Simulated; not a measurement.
Space group P4/mmm (No. 123). a = 2.693 Å, b = 2.693 Å, c = 3.189 Å, α = 90.00°, β = 90.00°, γ = 90.00°
```
atom site symmetry x y z
  Zn    1d     4/mmm  0.5000  0.5000  0.5000
  Ni    1a     4/mmm  0.0000  0.0000  0.0000
```

Equation of state of this ZnNi structure (not necessarily the ground state), with shape and atoms relaxed at each volume where symmetry leaves them free. It has no gap at any of these volumes. These are results of DFT r2SCAN, scalar-relativistic, plane waves, PAW, not measurements.

Settings: cutoff 500 eV, Γ-centred mesh 16×16×14 on the computed 2-atom cell, Gaussian smearing of 0.10 eV; no spin polarisation.

| V (Å³/atom) | E − E(largest V) (meV/atom) | P (GPa) |
| --- | --- | --- |
| 10.867 | 5.03 | 12.18 |
| 11.214 | -13.94 | 5.56 |
| 11.560 | -19.76 | 0.00 |
| 11.907 | -14.52 | -4.68 |
| 12.254 | 0.00 | -8.60 |

Task: Fit a third-order Birch–Murnaghan equation to E(V).

Result: V0 = 11.56 Å³/atom, B0 = 170 GPa, B0' = 4.8.

Wall time of the runs with 2 atoms in the input, where recorded: r2SCAN fixed-volume relaxation (4 runs), 37 to 50 s each; r2SCAN cell relaxation, 3.3 min. They ran on one thread of Arm Neoverse V2. This isn't a like-for-like benchmark. The hosts were shared, and the program was a development build.
